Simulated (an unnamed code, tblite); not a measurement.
# PNO with GFN1-xTB from a Python script

These are simulated results from tblite 0.8.0, not measurements. The cell began as a database structure and was relaxed with r2SCAN in plane waves (unnamed code). It may be hypothetical. All runs are without spin polarisation.

The symmetry is I2_12_12_1 (No. 24, orthorhombic); a = 4.446 Å, b = 4.772 Å, c = 7.024 Å in the conventional setting, 12.42 Å³ an atom. Around P lie 2 N at 1.56 Å and 2 O at 1.60 Å; around N lie 2 P at 1.56 Å; around O lie 2 P at 1.60 Å.

tblite solves periodic systems at the zone centre alone, so the script builds a cluster of 2×2×2 conventional cells (96 atoms), which folds in a coarse mesh of k points.

Input script:

```python
import json
from ase import Atoms
from ase.build import make_supercell
from ase.units import Bohr, GPa, Hartree
from tblite.interface import Calculator

atoms = Atoms(['P', 'P', 'N', 'N', 'O', 'O'],
              cell=[[-2.22284636, 2.38607124, 3.51221976], [2.22284636, -2.38607124, 3.51221976], [2.22284636, 2.38607124, -3.51221976]],
              scaled_positions=[[0.610939754, 0.860939754, 0.75], [0.889060246, 0.639060246, 0.25], [0.75, 0.894580094, 0.144580094], [0.25, 0.605419906, 0.355419906], [0.875373978, 0.75, 0.625373978], [0.624626022, 0.25, 0.874626022]],
              pbc=True)
cluster = make_supercell(atoms, [[0, 2, 2], [2, 0, 2], [2, 2, 0]])
calc = Calculator('GFN1-xTB', cluster.numbers, cluster.positions / Bohr, lattice=cluster.cell[:] / Bohr, periodic=cluster.pbc)
calc.set('temperature', 0.02 / Hartree)
calc.set('max-iter', 150)
res = calc.singlepoint()
levels = res.get('orbital-energies') * Hartree
nv = round(res.get('orbital-occupations').sum() / 2)
cells = len(cluster) // len(atoms)
out = {'energy_per_cell': res.get('energy') * Hartree / cells, 'homo': levels[nv - 1], 'lumo': levels[nv],
       'stress': (-res.get('virial') * Hartree / cluster.get_volume() / GPa).tolist(), 'charges': res.get('charges')[:len(atoms)].tolist(), 'electrons': 2 * nv / cells}
json.dump(out, open('results.json', 'w'))
for key, value in out.items():
    print(key, value)
```

Command: `python run.py`.

The log:

```
------------------------------------------------------------
  cycle        total energy    energy error   density error
------------------------------------------------------------
      1     -318.7799218008  -3.2097537E+02   1.0122008E+00
      2     -312.1903488451   6.5895730E+00   8.5589181E-01
      3     -327.7702171185  -1.5579868E+01   5.7686461E-01
      4     -339.9084366549  -1.2138220E+01   3.3439395E-02
      5     -339.8961257527   1.2310902E-02   2.8305947E-02
      6     -339.9197953817  -2.3669629E-02   4.3160502E-03
      7     -339.9205303827  -7.3500094E-04   1.6324150E-04
      8     -339.9205297670   6.1570393E-07   1.0245562E-04
      9     -339.9205308026  -1.0356912E-06   4.0161571E-05
     10     -339.9205307301   7.2518844E-08   3.7207089E-05
     11     -339.9205308314  -1.0126558E-07   1.1668226E-05
------------------------------------------------------------

energy_per_cell -578.1067988787951
homo -12.850067334924592
lumo -6.332763861825566
stress [[15.755884422610965, 7.036958494795425e-06, -2.9484924191147137e-07], [7.036958494495288e-06, 15.244854902593392, -5.675953831741859e-07], [-2.948492423538394e-07, -5.675953838439832e-07, 16.00781420297942]]
charges [0.4852973462423016, 0.48529837401018083, -0.2553976351899909, -0.2553832483417975, -0.22989280706309811, -0.22988455691377174]
electrons 32.0
```

The cycle table is in hartree for the whole cluster, and the lines after it are in eV (the energy for one cell). The printed stress is in GPa and positive in compression, and the pressure is its mean diagonal.

GFN1-xTB gives a gap of 6.52 eV. On the same cell, plane-wave PBE (unnamed code, 8×8×8 k points and the special points) gives a gap of 5.25 eV and r2SCAN a gap of 5.81 eV; on shared hosts these took about 7.8 and 18 core-seconds on the 6-atom cell. Semilocal gaps usually lie below measured ones. xTB was fitted to molecules, so gaps, charges and pressures of solids can be far off, and the gap also depends on the size of the cluster.

The same script was run on cells scaled at fixed shape and fractional coordinates:

```json
{"volume (Å³/atom)": "10.93", "energy (meV/atom)": "309.9", "pressure (GPa, positive in compression)": "55.24", "gap (eV)": "7.45"}
{"volume (Å³/atom)": "11.67", "energy (meV/atom)": "109.4", "pressure (GPa, positive in compression)": "32.26", "gap (eV)": "7.03"}
{"volume (Å³/atom)": "12.42", "energy (meV/atom)": "0.0", "pressure (GPa, positive in compression)": "15.67", "gap (eV)": "6.52"}
{"volume (Å³/atom)": "13.16", "energy (meV/atom)": "-43.5", "pressure (GPa, positive in compression)": "3.67", "gap (eV)": "5.95"}
{"volume (Å³/atom)": "13.91", "energy (meV/atom)": "-39.2", "pressure (GPa, positive in compression)": "-5.02", "gap (eV)": "5.25"}
```

A Birch-Murnaghan fit puts the minimum at 13.45 Å³/atom, 8.3 % above the given cell, with a bulk modulus of 163 GPa at fixed shape.

xTB was fitted mostly to molecules, and a small cluster samples few k points, so gaps, pressures and kinks along a curve can be far from a solid's.
